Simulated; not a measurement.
Charge transition levels of the Li interstitial in ZnS, term by term

Theory: DFT PBE, scalar-relativistic, plane waves, PAW. Run with 420 eV cutoff, 2×2×2 k-mesh, shifted by half a step, Gaussian smearing of 0.01 eV, collinear spin in charge 0 alone.

Host crystal, relaxed:

```cif
data_structure
_symmetry_space_group_name_H-M 'P 1'
_symmetry_Int_Tables_number 1
_cell_length_a 3.8441
_cell_length_b 3.8441
_cell_length_c 6.3046
_cell_angle_alpha 90.000
_cell_angle_beta 90.000
_cell_angle_gamma 120.000
_cell_volume 80.68
loop_
_atom_site_label
_atom_site_type_symbol
_atom_site_fract_x
_atom_site_fract_y
_atom_site_fract_z
_atom_site_occupancy
Zn1 Zn 0.33333 0.66667 0.00027 1
Zn2 Zn 0.66667 0.33333 0.50027 1
S1 S 0.33333 0.66667 0.37473 1
S2 S 0.66667 0.33333 0.87473 1
```

The Li interstitial was set at (0.000, 0.000, 0.179) of the host cell, in a supercell of 48 sites (968 Å³), relaxed at fixed cell in each charge q. The host's Kohn–Sham gap is 2.08 eV and its static dielectric constant 9.2 (mean). For each charge: the supercell's free energy over the neutral one with q electrons exchanged at the valence band top, F(q) − F(0) + qE_v; the image-charge term; and the term that aligns the potential far from the defect with the host's.

```json
{"q": "+1", "F(q) − F(0) + qE_v (eV)": "-3.088", "image charge (eV)": "0.225", "alignment (eV)": "0.050"}
{"q": "0", "F(q) − F(0) + qE_v (eV)": "0.000", "image charge (eV)": "0.000", "alignment (eV)": "0.000"}
```

Q: Add the terms and find the levels between neighbouring charges, ε(q/q′) = [A(q′) − A(q)]/(q − q′), with and without the two corrections.

A: A(q): -2.814 eV for +1, 0.000 eV for 0.
| level | corrected (eV over E_v) | uncorrected (eV) |
| --- | --- | --- |
| (+1/0) | 2.81 | 3.09 |

As a check, a point charge in a simple cubic cell of this volume has q²αe²/(2εL) = 0.224 q² eV (e² = 14.40 eV Å, α = 2.837, L = 9.89 Å); the shape of the real cell and the anisotropy of ε can change it somewhat. The term grows as q², so it pushes donor levels down and acceptor levels up.

Q: Which of these charges is lowest with the Fermi level at the valence band top, at mid-gap and at the conduction band bottom?

A: The line A(q) + qE_F that lies lowest gives the charge: +1 at E_F = 0.00 eV, +1 at E_F = 1.04 eV, +1 at E_F = 2.08 eV. (+1/0) falls outside this Kohn–Sham gap, so the change of charge isn't reached within it; the real gap is usually wider and may hold a localised level, while a level that comes from a carrier in the host's bands only marks the band edge and moves with it. In charge 0 the cell has partly filled levels, from a carrier spread over the host's bands, a defect level that the small cell broadens into a band, or a degenerate defect level that the symmetric start can't split, so the levels beside it are doubtful. In charge 0 the extra carrier may sit in the host's bands, sampled away from their edge; a term of -0.73 eV would put the level beside it at that edge (it also undoes corrections that don't apply to a spread carrier) and isn't included above. Charges beyond those computed could lie lower near the band edges.

Q: The neutral defect forms at 1.05 eV with atoms taken from and returned to the elements. What are the formation energies at those three Fermi levels, and what share of sites would hold the defect at 1200 K with E_F at mid-gap, if the host still stood at that temperature?

A: E_f = E_f(0) + A(q) + qE_F = -1.76, -0.72, 0.32 eV. With E_f this low the dilute formula fails: the defect would form in large numbers and pin the Fermi level, or these chemical potentials lie outside the host's range of stability. This is the Li-rich limit; a poorer supply of Li, or a competing compound of it, raises E_f. The small cell and the narrow Kohn–Sham gap leave errors of tenths of an eV or more.

Time and hardware: 6 of the runs behind this needed 3.3 s to 7.9 min of wall time each (median 33 s), on 1 to 10 threads of Arm Neoverse V1 or Intel Xeon Platinum 8259CL (Skylake/Cascade Lake), where recorded. Among them: PBE single point (48 atoms), 40 s on 4 threads; PBE relaxation (2 runs, 49 atoms), 80 s to 7.9 min each on 4 threads. Launch command of the longest: `dft run input.yaml --threads 4 --pin off --max-ram 6144MiB --backend cpu --events-out ev --progress --plain --runs-dir out`. The times give a sense of scale, and aren't a controlled comparison. Some machines were shared, so the times are rough. The program was a development build.
